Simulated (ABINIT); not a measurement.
Crystal: SiS2.

```xyz
6
Lattice="-2.7820 4.7725 2.7760 2.7820 -4.7725 2.7760 2.7820 4.7725 -2.7760" Properties=species:S:1:pos:R:3 pbc="T T T"
S     1.1618   -1.1282    2.7760
S     1.6202    5.9007    0.0000
S     1.6202    3.6443    2.7760
S     1.1618    1.1282    0.0000
Si    0.0000    0.0000    1.3880
Si    0.0000    0.0000    4.1640
```

```yaml
Program: ABINIT 10.8.3 (patched build)
Task: relaxation of cell and atoms
Functional: PBEsol
Potentials_or_basis: JTH PAW PBE v2.0
Cutoff: 544 eV
k_mesh: 5 × 5 × 5
Occupations: fermi-dirac, width 0.05 eV
Spin: no spin polarisation
```

At the start: pressure 0.6 GPa; volume 24.57 Å³/atom.

**Question.** How do energy, volume and symmetry change on relaxing?

**Answer.** Over 26 steps the energy falls by 2.1 meV/atom and the volume is 25.94 Å³/atom (+5.6 %); space group Ibam (No. 72, to 0.05 Å).

Step by step:
| step | energy change (eV) | largest force (eV/Å) | pressure (GPa) | volume (Å³) |
| --- | --- | --- | --- | --- |
| 1 | 0.0000 | 0.1427 | 0.65 | 147.43 |
| 2 | -0.0024 | 0.0382 | 0.29 | 147.72 |
| 3 | -0.0032 | 0.0286 | 0.06 | 147.99 |
| 4 | -0.0037 | 0.0512 | -0.01 | 148.19 |
| 5 | -0.0054 | 0.0938 | -0.11 | 149.06 |
| 6 | -0.0072 | 0.0867 | -0.06 | 150.19 |
| 7 | -0.0097 | 0.0570 | -0.10 | 152.97 |
| 8 | -0.0108 | 0.0034 | 0.07 | 154.41 |
| 9 | -0.0111 | 0.0581 | 0.15 | 157.67 |
| 10 | -0.0114 | 0.0008 | -0.01 | 156.83 |
| 11 | -0.0114 | 0.0010 | -0.01 | 156.83 |
| 12 | -0.0102 | 0.0419 | 0.11 | 155.57 |
| 13 | -0.0117 | 0.0020 | 0.02 | 156.84 |
| 14 | -0.0118 | 0.0050 | 0.02 | 157.03 |
| 15 | -0.0124 | 0.0214 | 0.02 | 156.83 |
| 16 | -0.0106 | 0.1222 | -0.53 | 157.44 |
| 17 | -0.0125 | 0.0187 | 0.01 | 156.48 |
| 18 | -0.0125 | 0.0183 | 0.01 | 156.16 |
| 19 | -0.0035 | 0.1599 | 0.94 | 152.15 |
| 20 | -0.0126 | 0.0151 | 0.01 | 156.34 |
| 21 | -0.0127 | 0.0112 | 0.00 | 156.01 |
| 22 | -0.0127 | 0.0074 | -0.03 | 155.55 |
| 23 | -0.0128 | 0.0133 | -0.05 | 156.03 |
| 24 | -0.0128 | 0.0046 | -0.02 | 155.65 |
| 25 | -0.0128 | 0.0025 | -0.01 | 155.65 |
| 26 | -0.0128 | 0.0022 | 0.00 | 155.65 |

Final structure:
```xyz
6
Lattice="-2.9623 4.7373 2.7730 2.9623 -4.7373 2.7730 2.9623 4.7373 -2.7730" Properties=species:S:1:pos:R:3 pbc="T T T"
S     1.1709   -1.1305    2.7730
S     1.7913    5.8677    0.0000
S     1.7913    3.6068    2.7730
S     1.1709    1.1305    0.0000
Si    0.0000    0.0000    1.3865
Si    0.0000    0.0000    4.1594
```

Caveat: the PAW data sets were made with another functional, which shifts forces and pressure a little.

Cost: the PBEsol cell relaxation behind this (6 atoms in its input) took 16 min of wall time on 4 MPI ranks of Arm Neoverse V2. The command was `mpirun --bind-to none -np 4 abinit run.abi > log 2>&1`. The host was shared, so the time is rough.
